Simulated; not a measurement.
# BaAs2Pd2: properties at the relaxed cell, part 2 of 3

Aim: for BaAs2Pd2, relax it again with other functionals.

DFT PBE, scalar-relativistic, plane waves, PAW. Earlier steps stand in the parts before. Steps at another level of theory say so in their titles or inputs.

### 3 The cell under PBE+D3(BJ)

Input file input.yaml:

```yaml
crystal:
  lattice:
    - [-2.2613265743, 2.2613265743, 5.3114928168]
    - [2.2613265743, -2.2613265743, 5.3114928168]
    - [2.2613265743, 2.2613265743, -5.3114928168]
  atoms:
    - { symbol: Ba, position: [0.0, 0.0, 0.0] }
    - { symbol: As, position: [0.6308158303, 0.6308158303, 0.0] }
    - { symbol: As, position: [0.3691841697, 0.3691841697, 0.0] }
    - { symbol: Pd, position: [0.25, 0.75, 0.5] }
    - { symbol: Pd, position: [0.75, 0.25, 0.5] }
basis:
  ecutwfc: 420
kpoints:
  mp_grid: { grid: [12, 12, 12] }
hamiltonian:
  xc: pbe
  dispersion: d3bj
scf:
  occupations: { method: gaussian, width: 0.1 }
output:
  forces: true
  stress: true
  eigenvalues: true
relax:
  adjacent_minimum: "off"
  f_tol: 0.005
  max_steps: 50
  cell: { stress_tol: 0.05 }
```

Launch:

```
dft run input.yaml --threads 2 --pin off --max-ram 5120MiB --backend cpu --events-out ev --progress --plain --runs-dir out
```

Standard output:

```text
Warning: RAYON_NUM_THREADS=2 ignored (pool sized by the plan → 2); use --threads N
Engine: dft, aarch64-unknown-linux-gnu
Pseudopotentials: kind: paw
Pseudopotential: Ba, paw, valence charge 10, recommended cutoff 420 eV (normal), Ba.paw
Pseudopotential: As, paw, valence charge 15, recommended cutoff 420 eV (normal), As.paw
Pseudopotential: Pd, paw, valence charge 18, recommended cutoff 420 eV (normal), Pd.paw
Functional definition: PBE
  parameter kappa = 0.804
  parameter beta = 0.06672455060314922
  exchange = pbe_x(kappa = kappa, mu = beta*pi^2/3)
  correlation = pbe_c(beta = beta)
Crystal: 5 atoms, lattice volume = 108.643 Å³
Basis set: ecut = 420 eV, 2121 PW (Γ), exchange–correlation on 90×90×90 points (8 copies of the dense FFT grid, shifted against one another)
Bands: 46, of which v1, the nominal top of the filled ones, is band 38 counted from 1 (37 counted from 0)
Symmetry: 16 space group operations
Space group: I4/mmm (ITA 139), of the structure as read, at distance tolerance 4.8e-5 Å
k-points: 163 of 1728
Non-local potential: Ba, projectors of the file, l = 0: 3, l = 1: 2, l = 2: 2, l = 3: 2
Non-local potential: As, projectors of the file, l = 0: 2, l = 1: 2, l = 2: 3, l = 3: 1
Non-local potential: Pd, projectors of the file, l = 0: 2, l = 1: 2, l = 2: 2, l = 3: 1
PAW form: soft (Blöchl's): semilocal exchange-correlation on the pseudo side does not see the compensation charge
PAW one-centre angular grid: Ba, 194 points (default); XC on 64 Gauss nodes
PAW one-centre angular grid: As, 590 points (default); XC on 64 Gauss nodes
PAW one-centre angular grid: Pd, 590 points (default); XC on 64 Gauss nodes
Initial density: superposition of atomic densities (neutral atoms: chi_scale 0, normalization atom), corrected by the library's trained network
Initial wavefunctions: pseudopotential atomic-orbital guess
Functional: x = pbe(κ = 0.804, μ = 0.2195149727645171), c = pbe(β = 0.06672455060314922)
SCF iter   1: F=—  HF=-29613.622991 eV  |F-HF|=—  |Δ(HF+E_count)|=         —  Δρ=3.58e-3  dr2=2.79e-2  ethr=1.77e-3  ⟨swp⟩=7.6  Hψ=30660  notcnv=0  defer=49
preconditioner: auto → Kerker (q_TF=auto, 2.571 Å⁻¹)  [metal: Δε(μ)=0.002 eV  Ē_g=8.733 eV  σ=0.100 eV  W_gap=0.01  n_scr=32 (ndim 8)  ℏωp=22.0 eV  f_vac=0.002  D(μ)=2.29/eV (n_scr^D=10)]
SCF iter   2: F=—  HF=-29613.621419 eV  |F-HF|=—  |Δ(HF+E_count)|=   1.57e-3  Δρ=1.58e-3  dr2=5.61e-3  ethr=3.67e-5  ⟨swp⟩=2.0  Hψ=10638  notcnv=0  defer=80
SCF iter   3: F=—  HF=-29613.620682 eV  |F-HF|=—  |Δ(HF+E_count)|=   7.37e-4  Δρ=5.33e-4  dr2=8.42e-4  ethr=7.39e-6  ⟨swp⟩=2.0  Hψ=10032  notcnv=0  defer=80
SCF iter   4: F=—  HF=-29613.620545 eV  |F-HF|=—  |Δ(HF+E_count)|=   1.37e-4  Δρ=1.35e-4  dr2=2.81e-5  ethr=1.11e-6  ⟨swp⟩=2.0  Hψ=9991  notcnv=0  defer=80
SCF iter   5: F=—  HF=-29613.620604 eV  |F-HF|=—  |Δ(HF+E_count)|=   5.92e-5  Δρ=5.09e-5  dr2=6.10e-6  ethr=3.70e-8  ⟨swp⟩=2.0  Hψ=13146  notcnv=0  defer=80
SCF iter   6: F=—  HF=-29613.620602 eV  |F-HF|=—  |Δ(HF+E_count)|=   2.38e-6  Δρ=2.25e-5  dr2=1.37e-6  ethr=8.02e-9  ⟨swp⟩=2.0  Hψ=12106  notcnv=0  defer=80
SCF iter   7: F=—  HF=-29613.620602 eV  |F-HF|=—  |Δ(HF+E_count)|=   1.24e-7  Δρ=5.83e-6  dr2=1.05e-7  ethr=1.80e-9  ⟨swp⟩=2.0  Hψ=12188  notcnv=0  defer=80
SCF iter   8: F=-29613.620602 eV  HF=-29613.620602 eV  |F-HF|=6.74e-9  |Δ(HF+E_count)|=   2.30e-8  Δρ=2.03e-6  dr2=1.12e-8  ethr=1.32e-10  ⟨swp⟩=9.0  Hψ=34122  notcnv=0
SCF 1 converged in 8 iterations: F = -29613.620602 eV  dr2 = 1.12e-8
relax step   1: F+E_penalty+E_count = -29613.62060187 eV  Δ(F+E_penalty+E_count) = +0.000e0 eV  max|allowed force component| = 3.372e-3 eV/Å  Δτ_max = 0.0000 Å  P = -3.481 GPa  Ω = 108.643 Å³  (8 SCF iters, dr2 threshold 1.00e-7 eV, accepted)
Crystal: 5 atoms, lattice volume = 101.866 Å³
Basis set: ecut = 420 eV, 1993 PW (Γ), exchange–correlation on 90×90×90 points (8 copies of the dense FFT grid, shifted against one another)
Initial density: handed on by an earlier stage of this run
Initial wavefunctions: those handed on with the density
iter 1 solved again at ethr=4.50e-4 eV; its pass at ethr=3.10e-3 eV (dr2=3.42e-1 eV) is discarded
SCF iter   1: F=—  HF=-29613.739366 eV  |F-HF|=—  |Δ(HF+E_count)|=         —  Δρ=1.16e-2  dr2=3.46e-1  ethr=4.50e-4  ⟨swp⟩=1.7  Hψ=38332  notcnv=0
preconditioner: auto → Kerker (q_TF=auto, 2.598 Å⁻¹)  [metal: Δε(μ)=0.012 eV  Ē_g=8.911 eV  σ=0.100 eV  W_gap=0.07  n_scr=32 (ndim 8)  ℏωp=22.7 eV  f_vac=0.000  D(μ)=2.26/eV (n_scr^D=10)]
SCF iter   2: F=—  HF=-29613.698360 eV  |F-HF|=—  |Δ(HF+E_count)|=   4.10e-2  Δρ=5.68e-3  dr2=1.12e-1  ethr=4.50e-4  ⟨swp⟩=2.0  Hψ=9729  notcnv=0
SCF iter   3: F=—  HF=-29613.677249 eV  |F-HF|=—  |Δ(HF+E_count)|=   2.11e-2  Δρ=1.54e-3  dr2=1.14e-2  ethr=1.48e-4  ⟨swp⟩=2.1  Hψ=11629  notcnv=0
SCF iter   4: F=—  HF=-29613.674560 eV  |F-HF|=—  |Δ(HF+E_count)|=   2.69e-3  Δρ=4.91e-4  dr2=4.74e-4  ethr=1.50e-5  ⟨swp⟩=2.0  Hψ=10785  notcnv=0
SCF iter   5: F=—  HF=-29613.674524 eV  |F-HF|=—  |Δ(HF+E_count)|=   3.54e-5  Δρ=1.26e-4  dr2=2.23e-5  ethr=6.24e-7  ⟨swp⟩=2.0  Hψ=12939  notcnv=0
SCF iter   6: F=—  HF=-29613.674526 eV  |F-HF|=—  |Δ(HF+E_count)|=   1.65e-6  Δρ=2.78e-5  dr2=8.58e-7  ethr=2.93e-8  ⟨swp⟩=2.0  Hψ=12172  notcnv=0
SCF iter   7: F=-29613.674526 eV  HF=-29613.674526 eV  |F-HF|=2.35e-7  |Δ(HF+E_count)|=   1.57e-8  Δρ=1.22e-5  dr2=1.83e-7  ethr=6.58e-10  ⟨swp⟩=8.0  Hψ=37221  notcnv=0
SCF 2 converged in 7 iterations: F = -29613.674526 eV  dr2 = 1.83e-7
relax step   2: F+E_penalty+E_count = -29613.67452569 eV  Δ(F+E_penalty+E_count) = -5.392e-2 eV  max|allowed force component| = 1.172e-1 eV/Å  Δτ_max = 0.0363 Å  P = +1.497 GPa  Ω = 101.866 Å³  energy of the carried Pulay correction = +1.257e-3 eV  (7 SCF iters, dr2 threshold 5.00e-7 eV, accepted)
Crystal: 5 atoms, lattice volume = 103.550 Å³
Basis set: ecut = 420 eV, 2025 PW (Γ), exchange–correlation on 90×90×90 points (8 copies of the dense FFT grid, shifted against one another)
iter 1 solved again at ethr=3.29e-5 eV; its pass at ethr=3.10e-3 eV (dr2=2.50e-2 eV) is discarded
SCF iter   1: F=—  HF=-29613.687055 eV  |F-HF|=—  |Δ(HF+E_count)|=         —  Δρ=3.14e-3  dr2=2.61e-2  ethr=3.29e-5  ⟨swp⟩=1.9  Hψ=35050  notcnv=0
preconditioner: auto → Kerker (q_TF=auto, 2.591 Å⁻¹)  [metal: Δε(μ)=0.009 eV  Ē_g=8.976 eV  σ=0.100 eV  W_gap=0.05  n_scr=32 (ndim 8)  ℏωp=22.5 eV  f_vac=0.000  D(μ)=2.22/eV (n_scr^D=10)]
SCF iter   2: F=—  HF=-29613.683846 eV  |F-HF|=—  |Δ(HF+E_count)|=   3.21e-3  Δρ=1.52e-3  dr2=8.36e-3  ethr=3.29e-5  ⟨swp⟩=1.0  Hψ=7499  notcnv=0
SCF iter   3: F=—  HF=-29613.682256 eV  |F-HF|=—  |Δ(HF+E_count)|=   1.59e-3  Δρ=4.11e-4  dr2=8.44e-4  ethr=1.10e-5  ⟨swp⟩=1.9  Hψ=10092  notcnv=0
SCF iter   4: F=—  HF=-29613.682052 eV  |F-HF|=—  |Δ(HF+E_count)|=   2.04e-4  Δρ=1.40e-4  dr2=4.18e-5  ethr=1.11e-6  ⟨swp⟩=2.0  Hψ=12284  notcnv=0
SCF iter   5: F=—  HF=-29613.682105 eV  |F-HF|=—  |Δ(HF+E_count)|=   5.31e-5  Δρ=3.78e-5  dr2=2.40e-6  ethr=5.50e-8  ⟨swp⟩=2.0  Hψ=11786  notcnv=0
SCF iter   6: F=—  HF=-29613.682105 eV  |F-HF|=—  |Δ(HF+E_count)|=   1.06e-7  Δρ=1.20e-5  dr2=2.15e-7  ethr=6.58e-10  ⟨swp⟩=8.0  Hψ=37594  notcnv=0
SCF iter   7: F=-29613.682105 eV  HF=-29613.682105 eV  |F-HF|=5.54e-9  |Δ(HF+E_count)|=   3.25e-7  Δρ=6.28e-6  dr2=4.46e-8  ethr=2.83e-10  ⟨swp⟩=5.7  Hψ=29144  notcnv=0
SCF 3 converged in 7 iterations: F = -29613.682105 eV  dr2 = 4.46e-8
relax step   3: F+E_penalty+E_count = -29613.68210499 eV  Δ(F+E_penalty+E_count) = -7.579e-3 eV  max|allowed force component| = 5.027e-2 eV/Å  Δτ_max = 0.0038 Å  P = -0.035 GPa  Ω = 103.550 Å³  energy of the carried Pulay correction = +9.399e-4 eV  (7 SCF iters, dr2 threshold 5.00e-7 eV, accepted)
[... 11 lines left out ...]
relax step   4: F+E_penalty+E_count = -29613.68266699 eV  Δ(F+E_penalty+E_count) = -5.620e-4 eV  max|allowed force component| = 2.258e-2 eV/Å  Δτ_max = 0.0042 Å  P = -0.008 GPa  Ω = 103.424 Å³  energy of the carried Pulay correction = +9.655e-4 eV  (6 SCF iters, dr2 threshold 1.58e-7 eV, accepted)
[... 11 lines left out ...]
relax step   5: F+E_penalty+E_count = -29613.68280128 eV  Δ(F+E_penalty+E_count) = -1.343e-4 eV  max|allowed force component| = 9.844e-3 eV/Å  Δτ_max = 0.0017 Å  P = +0.022 GPa  Ω = 103.337 Å³  energy of the carried Pulay correction = +9.844e-4 eV  (6 SCF iters, dr2 threshold 3.19e-8 eV, accepted)
[... 11 lines left out ...]
relax step   6: F+E_penalty+E_count = -29613.68281169 eV  Δ(F+E_penalty+E_count) = -1.041e-5 eV  max|allowed force component| = 8.507e-3 eV/Å  Δτ_max = 0.0024 Å  P = -0.019 GPa  Ω = 103.348 Å³  energy of the carried Pulay correction = +9.814e-4 eV  (6 SCF iters, dr2 threshold 6.77e-9 eV, accepted)
[... 12 lines left out ...]
relax step   7: F+E_penalty+E_count = -29613.68282193 eV  Δ(F+E_penalty+E_count) = -1.024e-5 eV  max|allowed force component| = 3.193e-5 eV/Å  Δτ_max = 0.0011 Å  P = -0.000 GPa  Ω = 103.344 Å³  energy of the carried Pulay correction = +9.822e-4 eV  (6 SCF iters, dr2 threshold 4.52e-9 eV, accepted)
Initial wavefunctions: pseudopotential atomic-orbital guess (no wavefunctions were taken with the density)
iter 1 solved again at ethr=1.16e-6 eV; its pass at ethr=3.10e-3 eV (dr2=8.82e-4 eV) is discarded
SCF iter   1: F=—  HF=-29613.681630 eV  |F-HF|=—  |Δ(HF+E_count)|=         —  Δρ=8.48e-5  dr2=1.34e-6  ethr=1.16e-6  ⟨swp⟩=3.0  Hψ=48165  notcnv=0
eigensolver tolerance schedule: the retry pair's looser diagonalisation over-reported the residual by 659.35 of it (diagonalisation noise at 0.33 of the residual, at the tolerance the schedule requests for it); recorded, not acted on — ethr = c·dr2/N_el stays at c = 1.0e-1
SCF iter   2: F=—  HF=-29613.681694 eV  |F-HF|=—  |Δ(HF+E_count)|=   6.39e-5  Δρ=4.40e-5  dr2=4.49e-7  ethr=1.76e-9  ⟨swp⟩=3.2  Hψ=14331  notcnv=0
SCF iter   3: F=—  HF=-29613.681694 eV  |F-HF|=—  |Δ(HF+E_count)|=   2.61e-7  Δρ=1.23e-5  dr2=5.16e-8  ethr=5.91e-10  ⟨swp⟩=2.3  Hψ=13585  notcnv=0
SCF iter   4: F=—  HF=-29613.681694 eV  |F-HF|=—  |Δ(HF+E_count)|=   1.32e-8  Δρ=1.83e-6  dr2=2.45e-9  ethr=6.79e-11  ⟨swp⟩=2.0  Hψ=12508  notcnv=0
SCF iter   5: F=—  HF=-29613.681694 eV  |F-HF|=—  |Δ(HF+E_count)|=   1.07e-9  Δρ=8.00e-7  dr2=5.71e-10  ethr=3.22e-12  ⟨swp⟩=2.0  Hψ=13026  notcnv=0
SCF iter   6: F=-29613.681694 eV  HF=-29613.681694 eV  |F-HF|=1.82e-11  |Δ(HF+E_count)|=  1.42e-10  Δρ=1.12e-7  dr2=3.22e-11  ethr=1.00e-12  ⟨swp⟩=4.4  Hψ=33229  notcnv=0
SCF 8 converged in 6 iterations: F = -29613.681694 eV  dr2 = 3.22e-11
relax step   8: F+E_penalty+E_count = -29613.68169389 eV  Δ(F+E_penalty+E_count) = +1.128e-3 eV  max|allowed force component| = 1.110e-4 eV/Å  Δτ_max = 0.0000 Å  P = +0.008 GPa  Ω = 103.344 Å³  stress off target by 9.51e-3 GPa  SCF on the basis re-selected at this cell (its energy is not comparable with the rows above)  (6 SCF iters)
basis re-selected at this cell: Δ(F+E_penalty+E_count) = +1.128e-3 eV, ΔP = +0.009 GPa vs the last step (what re-selecting the basis moved, of the pressure what is left beyond the Pulay correction that the steps carried, after the strain that the cell walked since its last selection, with what the two solves' SCF thresholds leave and, on support functions, any second-order correction that the steps lacked; it is no measure of the basis error at this ecutwfc). This SCF's stress stands 9.51e-3 GPa from its target on what of the cell is left free (relax.cell.stress_tol is 5.00e-2 GPa) and its largest allowed force component is 1.11e-4 eV/Å (relax.f_tol is 5.00e-3 eV/Å): within both
SCF converged after 6 iterations
Free energy (F): -29613.681694 eV
Harris-Foulkes:  -29613.681694 eV  (|F-HF|=1.82e-11)
Internal energy: -29613.670545 eV  (E = F + TS)
E sigma→0 (E₀):  -29613.676120 eV
Entropy (-TS):   -0.011149 eV (-2.230 meV/atom)
Fermi energy:    13.980210 eV
--- Per-component energies (eV) ---
  E_band       = -849.671236
  E_kinetic    = 1409.170497
  E_local      = -8992.284032  (includes V_loc(G=0)·N_el)
  E_nonlocal   = -847.050490
  E_hartree    = 4268.991494
  E_xc         = -666.836923
  E_vxc        = -721.575361  (∫ρ·V_xc dr)
  E_paw        = -16400.055285  (= ΣΔE_a)
  E_vpaw       = -235.915630  (= ΣTr[D̂ρ^β])
  E_aug_tail   = 0.000428  (compensation charges beyond the density's cutoff)
  E_ewald      = -8383.184598
  E_disp       = -2.421637  (pairwise vdW)
  E_smearing   = -0.011149  (= −TS)
  E_closure    = 0.000000  (closes the sum)
  Σ components = -29613.681694   (vs F -29613.681694, Δ=0.00e0)
--- Forces (eV/Å), atoms counted from 1 ---
  atom   1  Ba     0.00000000    -0.00000000    -0.00000000
  atom   2  As    -0.00000000     0.00000000    -0.00011103
  atom   3  As     0.00000000     0.00000000     0.00011103
  atom   4  Pd     0.00000000     0.00000000    -0.00000000
  atom   5  Pd     0.00000000    -0.00000000     0.00000000
  max |Σ_I F_I| component: 2.26e-17 eV/Å
--- Stress (GPa, compression-positive) ---
        0.007809      -0.000000       0.000000
       -0.000000       0.007809      -0.000000
        0.000000       0.000000       0.009507
  P = ⅓ Tr σ = 0.0084 GPa (0.084 kbar)
--- Band table (eV; the first three rows and the last of 163) ---
  k-point 0: bands = ["-70.4276", "-70.4222", "-36.2006", "-36.2004", "-36.2004", "-36.1917", "-36.1556", "-36.1556", "-21.8868", "-21.8463", "-21.8463", "-21.8275", "-21.8275", "-21.8275", "-21.7710", "-21.7701", "-21.7676", "-21.7649", "-13.1521", "1.3657", "1.5453", "1.5453", "1.5694", "3.7790", "7.9852", "9.5707", "9.5707", "10.0317", "10.7046", "10.7046", "10.8427", "11.5200", "11.7935", "11.8515", "12.4718", "12.4718", "12.6710", "14.5150", "14.6032", "14.6032", "16.6980", "17.4159", "18.1361", "18.1584", "18.6852", "20.4331"]
  k-point 1: bands = ["-70.4274", "-70.4224", "-36.2008", "-36.2002", "-36.1972", "-36.1920", "-36.1589", "-36.1553", "-21.8868", "-21.8465", "-21.8464", "-21.8276", "-21.8275", "-21.8274", "-21.7710", "-21.7701", "-21.7675", "-21.7649", "-13.1492", "1.1738", "1.3781", "1.5250", "2.0014", "3.7657", "8.0807", "9.3981", "9.6227", "10.1268", "10.4488", "10.6014", "11.1489", "11.4845", "11.7574", "11.7729", "12.0333", "12.5146", "12.9581", "14.0062", "14.2643", "15.3508", "16.9803", "17.7941", "17.8951", "18.4666", "18.8433", "19.4129"]
  k-point 2: bands = ["-70.4269", "-70.4228", "-36.2018", "-36.1994", "-36.1927", "-36.1882", "-36.1681", "-36.1545", "-21.8868", "-21.8467", "-21.8465", "-21.8278", "-21.8277", "-21.8274", "-21.7710", "-21.7698", "-21.7675", "-21.7650", "-13.1414", "0.9149", "1.4087", "1.4699", "2.4023", "3.7374", "8.2815", "9.1361", "9.7659", "10.2240", "10.2541", "10.3154", "11.4095", "11.4394", "11.5845", "11.6312", "11.6382", "12.6229", "13.1182", "13.6592", "13.8224", "16.3594", "17.1921", "17.5369", "18.1488", "18.6965", "18.7564", "19.7417"]
  k-point 162: bands = ["-70.4276", "-70.4222", "-36.2007", "-36.2005", "-36.2005", "-36.1917", "-36.1556", "-36.1556", "-21.8868", "-21.8465", "-21.8465", "-21.8275", "-21.8274", "-21.8274", "-21.7721", "-21.7691", "-21.7669", "-21.7656", "-13.1483", "0.9078", "1.5558", "1.5558", "2.0876", "3.5751", "8.5302", "9.4806", "9.4806", "10.0514", "10.2083", "10.3767", "10.3767", "11.0904", "11.8528", "12.6708", "12.7851", "12.7851", "14.0830", "14.6435", "15.1213", "16.2147", "16.2147", "16.7376", "17.8685", "18.0619", "18.8169", "18.8169"]
--- Relaxed structure (7 steps of the walk, 7 accepted, 1 SCFs on fresh bases) ---
  F+E_penalty+E_count = -29613.68169389 eV   max|allowed force component| = 1.110e-4 eV/Å   (the final SCF, on the basis selected at the relaxed cell)
  cell:  # Å, volume = 103.3445 Å³
    - [-2.229196716427107, 2.229196716427107, 5.199127653557031]
    - [2.229196716427107, -2.229196716427107, 5.199127653557031]
    - [2.229196716427107, 2.229196716427107, -5.199127653557031]
  atoms:
    - { symbol: Ba, position: [-1.388041936079124e-19, -1.3880419360791237e-19, 3.1671904722152163e-35] }
    - { symbol: As, position: [0.6270679359091174, 0.6270679359091174, 4.4979427714653053e-35] }
    - { symbol: As, position: [0.37293206409088264, 0.37293206409088264, 5.562544610865379e-35] }
    - { symbol: Pd, position: [0.25000000000000006, 0.75, 0.5] }
    - { symbol: Pd, position: [0.75, 0.25000000000000006, 0.5] }
```

Run time: 3.1 min. Hardware: 2 threads of Arm Neoverse V1, shared host; peak memory 0.89 GiB.

The steps of the relaxation:

```csv
step,E - E(step 1) (eV/cell),largest force component (eV/Å),pressure (GPa),volume (Å³)
1,0.0000,0.0034,-3.48,108.64
2,-0.0539,0.1172,1.50,101.87
3,-0.0615,0.0503,-0.04,103.55
4,-0.0621,0.0226,-0.01,103.42
5,-0.0622,0.0098,0.02,103.34
6,-0.0622,0.0085,-0.02,103.35
7,-0.0622,0.0000,0.00,103.34
8,-0.0611,0.0001,0.01,103.34
```

Step 1 is the start. Step 8 repeats the geometry before it on a plane-wave basis chosen anew for that cell, so its energy need not be comparable with the rows above.

Lengths and angles in the start's conventional setting:

|  | before | after | change |
| --- | --- | --- | --- |
| a (Å) | 4.523 | 4.458 | -1.4 % |
| b (Å) | 4.523 | 4.458 | -1.4 % |
| c (Å) | 10.623 | 10.398 | -2.1 % |
| volume (Å³/atom) | 21.73 | 20.67 | -4.9 % |
| shortest distance (Å) | 2.592 | 2.570 | -0.8 % |
| space group (0.01 Å) | I4/mmm | I4/mmm | same |

The run keeps the 16 symmetry operations of the start, so it could not have lowered the symmetry.

[end of part 2 of 3]
